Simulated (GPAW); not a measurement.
# MoS2 (P-3m1) in GPAW: notebook, part 2 of 2

GPAW 26.7.0. The steps go on from the part before.

### 4 Relaxation of cell and atoms, PBEsol

File run.py:

```python
from ase.filters import FrechetCellFilter
from ase.io import read, write
from ase.optimize import BFGS
from gpaw import GPAW, PW, setup_paths

setup_paths.insert(0, '.')

atoms = read('MoS2.xyz')

calc = GPAW(mode=PW(600),
            xc='PBEsol',
            kpts={'size': (7, 7, 3), 'gamma': True},
            occupations={'name': 'fermi-dirac', 'width': 0.05},
            nbands=25,
            convergence={'density': 1e-06, 'energy': 1e-06, 'eigenstates': 1e-10},
            maxiter=150,
            txt='gpaw.txt')
atoms.calc = calc
opt = BFGS(FrechetCellFilter(atoms), trajectory='relax.traj', logfile='-')
done = opt.run(fmax=0.02, steps=100)
calc.write('gs.gpw')
write('result.traj', atoms)
print('Converged:', done)
print('Cell:', atoms.cell.cellpar().round(4))
print('Volume:', round(atoms.get_volume(), 4))
print(atoms.get_scaled_positions().round(5))
```

File MoS2.xyz:

```xyz
3
Lattice="3.2274645616 0.0000000000 0.0000000000 -1.6137322808 2.7950663001 0.0000000000 0.0000000000 0.0000000000 6.3124734200" Properties=species:S:1:pos:R:3 pbc="T T T"
Mo     0.0000000000      0.0000000000      3.1562367100
S      1.6137322810      0.9316887666      4.7007769989
S     -0.0000000002      1.8633775335      1.6116964211
```

Potentials or basis: PAW data sets generated in the run's folder for this functional, pw.

Run with:

```
gpaw-setup -f PBEsol Mo S
OMP_NUM_THREADS=1 python run.py
```

gpaw.txt:

```text
__  _  _
 | _ |_)|_||  |
 |__||  | ||/\| - 26.7.0

Input parameters:
  mode=PW(ecut=600.0),
  convergence={'density': 1e-06, 'energy': 1e-06, 'eigenstates': 1e-10},
  kpts=MonkhorstPack(size=(7, 7, 3), gamma=True),
  maxiter=150,
  nbands=25,
  occupations=Occupations(name='fermi-dirac', width=0.05),
  xc=XC(name='PBEsol')

Diagonalizing LCAO Hamiltonian
Converting LCAO to pw mode

            S

       Mo
         S
[... 224 lines left out ...]
Stress tensor  # eV/Ang^3
|        x |         y |         z |
|----------|-----------|-----------|
| 0.027642 |  0.000000 |  0.000000 |
| 0.000000 |  0.027642 | -0.000000 |
| 0.000000 | -0.000000 |  0.006665 |

Forces  # eV/Ang
|        x |       y |        z |
|----------|---------|----------|
|  0.00000 | 0.00000 |  0.00000 |  # Mo   0
| -0.00000 | 0.00000 | -0.00145 |  # S    1
|  0.00000 | 0.00000 |  0.00145 |  # S    2
[... 2441 lines left out ...]
|---|--------|-----------|----------|----------|-----------------------------|
| 0 |     Mo | -0.000000 | 0.000000 | 3.027164 | ( 0.0000,  0.0000,  0.0000) |
| 1 |      S |  1.578390 | 0.911284 | 4.608644 | ( 0.0000,  0.0000,  0.0000) |
| 2 |      S | -0.000000 | 1.822568 | 1.445684 | ( 0.0000,  0.0000,  0.0000) |

Unit cell  # Å
| periodic |         x |         y |        z |  lengths |     angles |
|----------|-----------|-----------|----------|----------|------------|
|      yes |  3.156780 | -0.000000 | 0.000000 | 3.156780 |  90.000000 |
|      yes | -1.578390 |  2.733852 | 0.000000 | 3.156780 |  90.000000 |
|      yes | -0.000000 |  0.000000 | 6.054328 | 6.054328 | 120.000000 |

Number of symmetries: 12
Symmetry operations  # r_c * U_cc + t_c -> r_c
|    | kind |            matrix            |
|----|------|------------------------------|
|  0 |  σ   |  1, 1, 0,  0,-1, 0,  0, 0, 1 |
|  1 |  S6  |  1, 1, 0, -1, 0, 0,  0, 0,-1 |
|  2 |  E   |  1, 0, 0,  0, 1, 0,  0, 0, 1 |
|  3 |  C2  |  1, 0, 0, -1,-1, 0,  0, 0,-1 |
|  4 |  C2  |  0, 1, 0,  1, 0, 0,  0, 0,-1 |
|  5 |  C3  |  0, 1, 0, -1,-1, 0,  0, 0, 1 |
|  6 |  S6  |  0,-1, 0,  1, 1, 0,  0, 0,-1 |
|  7 |  σ   |  0,-1, 0, -1, 0, 0,  0, 0, 1 |
|  8 |  σ   | -1, 0, 0,  1, 1, 0,  0, 0, 1 |
[... 217 lines left out ...]
Atoms  # Å, Bohr magnetons
|   | symbol |         x |        y |        z |    initial magnetic moments |
|---|--------|-----------|----------|----------|-----------------------------|
| 0 |     Mo | -0.000000 | 0.000000 | 3.020991 | ( 0.0000,  0.0000,  0.0000) |
| 1 |      S |  1.577967 | 0.911040 | 4.597755 | ( 0.0000,  0.0000,  0.0000) |
| 2 |      S | -0.000000 | 1.822079 | 1.444228 | ( 0.0000,  0.0000,  0.0000) |

Unit cell  # Å
| periodic |         x |         y |        z |  lengths |     angles |
|----------|-----------|-----------|----------|----------|------------|
|      yes |  3.155934 | -0.000000 | 0.000000 | 3.155934 |  90.000000 |
|      yes | -1.577967 |  2.733119 | 0.000000 | 3.155934 |  90.000000 |
|      yes | -0.000000 |  0.000000 | 6.041983 | 6.041983 | 120.000000 |

Number of symmetries: 12
Symmetry operations  # r_c * U_cc + t_c -> r_c
|    | kind |            matrix            |
|----|------|------------------------------|
|  0 |  σ   |  1, 1, 0,  0,-1, 0,  0, 0, 1 |
|  1 |  S6  |  1, 1, 0, -1, 0, 0,  0, 0,-1 |
|  2 |  E   |  1, 0, 0,  0, 1, 0,  0, 0, 1 |
|  3 |  C2  |  1, 0, 0, -1,-1, 0,  0, 0,-1 |
|  4 |  C2  |  0, 1, 0,  1, 0, 0,  0, 0,-1 |
|  5 |  C3  |  0, 1, 0, -1,-1, 0,  0, 0, 1 |
|  6 |  S6  |  0,-1, 0,  1, 1, 0,  0, 0,-1 |
|  7 |  σ   |  0,-1, 0, -1, 0, 0,  0, 0, 1 |
|  8 |  σ   | -1, 0, 0,  1, 1, 0,  0, 0, 1 |
[... 444 lines left out ...]
Forces  # eV/Ang
|        x |        y |        z |
|----------|----------|----------|
|  0.00000 |  0.00000 |  0.00000 |  # Mo   0
| -0.00000 |  0.00000 |  0.00042 |  # S    1
|  0.00000 | -0.00000 | -0.00042 |  # S    2

# Writing to gs.gpw (mode='')
```

Wall time 4.5 min (1 thread of Arm Neoverse V1, shared host); peak memory 0.29 GiB.

What came out:

| Item | Value |
| --- | --- |
| Free energy | -22.8910 eV |
| Relaxed volume | 17.39 Å³/atom |
| Relaxed cell | a = 3.155 Å, b = 3.155 Å, c = 6.052 Å, α = 90.00°, β = 90.00°, γ = 120.00° |
| Space group after relaxing (to 0.05 Å) | P-3m1 (No. 164) |
| Energy gained by relaxing | 15.0 meV/atom |
| Ionic steps | 14 |
| Pressure after relaxing | 0.0 GPa |
| Band gap on the k mesh | none (metal or under the smearing width) |

The path:
| step | energy change (eV) | largest force (eV/Å) | pressure (GPa) | volume (Å³) |
| --- | --- | --- | --- | --- |
| 1 | 0.0000 | 0.0015 | -3.31 | 56.94 |
| 2 | -0.0072 | 0.0723 | -2.61 | 56.63 |
| 3 | -0.0267 | 0.3566 | 0.65 | 55.03 |
| 4 | -0.0313 | 0.3208 | 0.86 | 54.70 |
| 5 | -0.0390 | 0.0828 | 0.26 | 54.08 |
| 6 | -0.0393 | 0.0295 | -0.06 | 54.08 |
| 7 | -0.0394 | 0.0122 | -0.18 | 54.08 |
| 8 | -0.0397 | 0.0184 | -0.40 | 54.06 |
| 9 | -0.0403 | 0.0600 | -0.69 | 53.93 |
| 10 | -0.0416 | 0.1131 | -1.04 | 53.54 |
| 11 | -0.0434 | 0.1423 | -1.13 | 52.79 |
| 12 | -0.0445 | 0.1009 | -0.72 | 52.25 |
| 13 | -0.0451 | 0.0227 | -0.16 | 52.12 |
| 14 | -0.0451 | 0.0004 | 0.00 | 52.16 |

Final structure:
```
Mo S
1.0
     3.15464    0.00000    0.00000
    -1.57732    2.73200    0.00000
     0.00000    0.00000    6.05188
Mo S
1 2
Direct
  0.00000 0.00000 0.50000
  0.66667 0.33333 0.76044
  0.33333 0.66667 0.23956
```

Levels at points of the mesh, in eV from the Fermi level:
```tsv
k point	band 10	band 11	band 12	band 13	band 14	band 15	band 16	band 17
(0.00, 0.00, 0.00)	-1.62	-1.52	-0.93	-0.93	-0.06	-0.06	3.15	3.15
```

Caveat: the real-space grid changes only in steps as the cell moves; this functional lacks dispersion, which binds the layers, so the pressure and a relaxed spacing across them are unreliable.

### 5 Single point, PBE

File run.py:

```python
from ase.dft.bandgap import bandgap
from ase.io import read, write
from ase.units import GPa
from gpaw import GPAW, PW

atoms = read('MoS2.xyz')

calc = GPAW(mode=PW(600),
            xc='PBE',
            kpts={'size': (12, 12, 6), 'gamma': True},
            occupations={'name': 'fermi-dirac', 'width': 0.05},
            nbands=25,
            convergence={'density': 1e-05, 'energy': 1e-05},
            maxiter=100,
            txt='gpaw.txt')
atoms.calc = calc
energy = atoms.get_potential_energy()
forces = atoms.get_forces()
stress = atoms.get_stress()
calc.write('gs.gpw')
write('result.traj', atoms)
print(f'Energy: {energy:.6f} eV')
print('Forces (eV/A):')
print(forces.round(4))
print('Stress (GPa):', (stress / GPa).round(3))
print('Fermi level:', round(calc.get_fermi_level(), 4), 'eV')
print(f'Gap: {bandgap(calc)[0]:.4f} eV, direct: {bandgap(calc, direct=True)[0]:.4f} eV')
```

MoS2.xyz is that of step 4.

Potentials or basis: GPAW PAW data sets (gpaw-data 1.2.1), pw.

Run with:

```
OMP_NUM_THREADS=1 python run.py
```

It took 83 s on 1 thread of Arm Neoverse V1, shared host; peak memory 0.26 GiB.

It converged, with:

* Free energy: -21.2862 eV
* Pressure: 1.1 GPa
* Largest force: 0.278 eV/Å
* Band gap on the k mesh: none (metal or under the smearing width)

Forces in eV/Å, atoms in the order of the input:
```
Mo   0.000  0.000  0.000
S    0.000  0.000  0.278
S    0.000  0.000 -0.278
```

Stress tensor (GPa, compression positive):
```
0.22 0.00 0.00
0.00 0.22 0.00
0.00 0.00 2.85
```

Levels at points of the mesh, in eV from the Fermi level:
| k point | band 9 | band 10 | band 11 | band 12 | band 13 | band 14 | band 15 | band 16 | band 17 | band 18 |
| --- | --- | --- | --- | --- | --- | --- | --- | --- | --- | --- |
| (0.00, 0.00, 0.00) | -4.01 | -1.85 | -1.07 | -0.97 | -0.97 | -0.33 | -0.33 | 3.16 | 3.16 | 6.05 |
| (0.00, 0.00, 0.50) | -4.00 | -3.59 | -0.97 | -0.97 | -0.40 | -0.40 | -0.09 | 3.32 | 3.32 | 6.01 |
| (0.50, 0.50, 0.00) | -4.72 | -4.08 | -3.20 | -1.78 | -1.73 | 0.88 | 1.66 | 3.59 | 3.79 | 5.59 |
| (0.50, 0.50, 0.50) | -4.73 | -4.13 | -2.42 | -2.10 | -1.63 | 0.88 | 1.67 | 3.27 | 4.58 | 4.73 |

Caveat: this functional lacks dispersion, which binds the layers, so the pressure and a relaxed spacing across them are unreliable.

### 6 For comparison

An earlier run on the cell as given: functional PBE; potentials or basis GPAW PAW data sets (gpaw-data 1.2.1); cutoff 600 eV; basis pw; k mesh 9 × 9 × 4; occupations fermi-dirac, width 0.05 eV; no spin polarisation.

* Pressure: 1.0 GPa
* Largest force: 0.288 eV/Å
* Band gap on the k mesh: none (metal or under the smearing width)

### 7 Summary

```csv
task,level,potentials or basis,cell,k mesh,maxiter,optimizer,fmax,max steps,eigensolver,other keys,gap on the mesh (eV),pressure (GPa),relaxed volume (Å³/atom),largest force (eV/Å)
relaxation of cell and atoms,r2SCAN+D3(BJ),"GPAW PAW data sets (gpaw-data 1.2.1), pw",relaxed,7 × 7 × 3,150,BFGS,0.01 eV/Å,60,-,-,none,0.0,17.76,-
relaxation of cell and atoms,BLYP+D3(BJ),"PAW data sets generated in the run's folder for this functional, pw",relaxed,7 × 7 × 3,150,BFGS,0.02 eV/Å,100,davidson,-,none,0.0,16.91,-
relaxation of cell and atoms,PBEsol,"PAW data sets generated in the run's folder for this functional, pw",relaxed,7 × 7 × 3,150,BFGS,0.02 eV/Å,100,-,-,none,0.0,17.39,-
single point,PBE,"GPAW PAW data sets (gpaw-data 1.2.1), pw",as given,12 × 12 × 6,100,-,-,-,-,"several, not listed",none,1.1,-,0.28
single point,PBE,"GPAW PAW data sets (gpaw-data 1.2.1), pw",as given,9 × 9 × 4,150,-,-,-,-,-,none,1.0,-,0.29
```

Alike in all rows: no spin polarisation; cutoff (eV) 600; smearing fermi-dirac 0.05 eV.

Caveats: the real-space grid changes only in steps as the cell moves (some runs); this functional lacks dispersion, which binds the layers, so the pressure and a relaxed spacing across them are unreliable (some runs); the PAW data sets were made with another functional, which shifts forces and pressure a little (some runs).

Total energies depend on the potentials used, so only differences within one code and one set of settings carry meaning.
